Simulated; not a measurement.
Input

```yaml
crystal:
  lattice:
    - [0.0, 2.5920764692, 2.5920764692]
    - [2.5920764692, 0.0, 2.5920764692]
    - [2.5920764692, 2.5920764692, 0.0]
  atoms:
    - { symbol: Th, position: [0.0, 0.0, 0.0] }
hamiltonian:
  xc: revpbe
  pseudopotentials:
    kind: paw_fr
    paw:
      Th: "pseudopotentials/Th.paw"
basis:
  ecutwfc: 420
  fft_grid_basis: typed
kpoints:
  mp_grid: { grid: [11, 11, 11], shift: [0, 0, 0] }
magnetization:
  noncollinear: true
  spin_orbit: true
scf:
  occupations: { method: fermi_dirac, width: 0.1 }
```

Output

```
Engine: dft, aarch64-unknown-linux-gnu
Pseudopotentials: kind: paw_fr
Pseudopotential: Th, paw_fr, valence charge 12, recommended cutoff 420 eV (normal) 
Functional definition: revPBE
  parameter kappa = 1.245
  parameter beta = 0.06672455060314922
  exchange = pbe_x(kappa = kappa, mu = beta*pi^2/3)
  correlation = pbe_c(beta = beta)
non-collinear run that drives no moment, with spin-orbit: no starting moment large enough to seed its density (crystal.atoms[].spin), no starting occupations that ask for one, no magnetisation constraint and no magnetic field, so the semilocal B_xc is pinned to zero
Crystal: 1 atoms, lattice volume = 34.832 Å³
Basis set: ecut = 420 eV, 701 PW (Γ)
Bands: 20, of which v1, the nominal top of the filled ones, is band 12 counted from 1 (11 counted from 0)
Symmetry: 48 space group operations + 48 with time reversal
Magnetic group: BNS 225.117 (UNI 1619), of the structure as read, at distance tolerance 3.3e-5 Å
k-points: 56 of 1331
Projection manifold: j_resolved (fully-relativistic pseudo-atomic orbitals)
Non-local potential: Th, projectors of the file, l = 0: 3, l = 1: 4, l = 2: 4, l = 3: 6
PAW form: soft (Blöchl's): semilocal exchange-correlation on the pseudo side does not see the compensation charge
PAW frozen core: Th, regenerated for the run's functional, and the local potential with it (the file was generated under x = pbe(κ = 0.804, μ = 0.2195149727645171), c = pbe(β = 0.06672455060314922))
PAW one-centre angular grid: Th, 590 points (default); XC on 64 Gauss nodes
Initial density: superposition of atomic densities (chi_scale 0.1, normalization cell)
Initial wavefunctions: pseudopotential atomic-orbital guess
Functional: x = revpbe(κ = 1.245, μ = 0.2195149727645171), c = pbe(β = 0.06672455060314922)
SCF iter   1: F=—  HF=-13319.979434 eV  |F-HF|=—  |Δ(HF+E_count)|=         —  Δρ=2.77e-2  dr2=4.24e-1  dr2_m=0.00e0 (ungated)  ethr=3.10e-3  |M|=0.00e0 ∫|m|=0.00e0 μB  |m|>n=0.0e0 m-floor=0.0e0 τ_xc=0.0e0  β_m=0.30  ⟨swp⟩=4.3  Hψ=3091  notcnv=0
SCF iter   2: F=—  HF=-13319.904054 eV  |F-HF|=—  |Δ(HF+E_count)|=   7.54e-2  Δρ=2.08e-2  dr2=2.43e-1  dr2_m=0.00e0 (ungated)  ethr=3.10e-3  |M|=0.00e0 ∫|m|=0.00e0 μB  |m|>n=0.0e0 m-floor=0.0e0 τ_xc=0.0e0  β_m=0.65  ⟨swp⟩=2.5  Hψ=1008  notcnv=0
SCF iter   3: F=—  HF=-13319.803247 eV  |F-HF|=—  |Δ(HF+E_count)|=   1.01e-1  Δρ=3.04e-3  dr2=2.91e-3  dr2_m=0.00e0 (ungated)  ethr=2.02e-3  |M|=0.00e0 ∫|m|=0.00e0 μB  |m|>n=0.0e0 m-floor=0.0e0 τ_xc=0.0e0  β_m=0.81  ⟨swp⟩=3.5  Hψ=1344  notcnv=0
SCF iter   4: F=—  HF=-13319.803841 eV  |F-HF|=—  |Δ(HF+E_count)|=   5.94e-4  Δρ=8.11e-4  dr2=3.87e-4  dr2_m=0.00e0 (ungated)  ethr=2.42e-5  |M|=0.00e0 ∫|m|=0.00e0 μB  |m|>n=0.0e0 m-floor=0.0e0 τ_xc=0.0e0  β_m=0.79  ⟨swp⟩=2.0  Hψ=1130  notcnv=0
SCF iter   5: F=—  HF=-13319.803687 eV  |F-HF|=—  |Δ(HF+E_count)|=   1.54e-4  Δρ=7.42e-5  dr2=2.95e-6  dr2_m=0.00e0 (ungated)  ethr=3.23e-6  |M|=0.00e0 ∫|m|=0.00e0 μB  |m|>n=0.0e0 m-floor=0.0e0 τ_xc=0.0e0  β_m=0.87  ⟨swp⟩=2.6  Hψ=931  notcnv=0
SCF iter   6: F=—  HF=-13319.803685 eV  |F-HF|=—  |Δ(HF+E_count)|=   1.68e-6  Δρ=1.36e-5  dr2=1.07e-7  dr2_m=0.00e0 (ungated)  ethr=2.46e-8  |M|=0.00e0 ∫|m|=0.00e0 μB  |m|>n=0.0e0 m-floor=0.0e0 τ_xc=0.0e0  β_m=0.86  ⟨swp⟩=2.7  Hψ=942  notcnv=0
SCF iter   7: F=-13319.803685 eV  HF=-13319.803685 eV  |F-HF|=6.86e-10  |Δ(HF+E_count)|=   4.01e-8  Δρ=1.28e-6  dr2=8.95e-10  dr2_m=0.00e0 (ungated)  ethr=8.33e-10  |M|=0.00e0 ∫|m|=0.00e0 μB  |m|>n=0.0e0 m-floor=0.0e0 τ_xc=0.0e0  ⟨swp⟩=2.0  Hψ=1123  notcnv=0
SCF 1 converged in 7 iterations: F = -13319.803685 eV  dr2 = 8.95e-10
SCF converged after 7 iterations
Magnetization: |M| = 0.0000 μB,  M = (+0.0000, +0.0000, +0.0000) μB
Absolute magnetization: 0.0000 μB (∫|m|)
  site 0: m = (+0.0000, +0.0000, +0.0000) μB, |m| = 0.0000 μB  (R = 1.51 Å)
Free energy (F): -13319.803685 eV
Harris-Foulkes:  -13319.803685 eV  (|F-HF|=6.86e-10)
Internal energy: -13319.754830 eV  (E = F + TS)
E sigma→0 (E₀):  -13319.779257 eV
Entropy (-TS):   -0.048856 eV (-48.856 meV/atom)
Fermi energy:    14.440151 eV
--- Per-component energies (eV) ---
  E_band       = -19.373314
  E_kinetic    = 225.440466
  E_local      = -350.954548  (includes V_loc(G=0)·N_el)
  E_nonlocal   = 155.059952
  E_hartree    = 86.709440
  E_xc         = -389.200859
  E_vxc        = -176.203074  (∫ρ·V_xc dr)
  E_paw        = -12129.861984  (= ΣΔE_a)
  E_vpaw       = -46.135519  (= ΣTr[D̂ρ^β])
  E_aug_tail   = -0.000000  (compensation charges beyond the density's cutoff)
  E_ewald      = -916.922788
  E_core_change = -0.024508  (= ΣΔE_core)
  E_smearing   = -0.048856  (= −TS)
  E_closure    = -0.000000  (closes the sum)
  Σ components = -13319.803685   (vs F -13319.803685, Δ=0.00e0)
```

Timing: the run behind this took 3.3 s (wall time) on 4 threads (processor not recorded). The program was a development build.
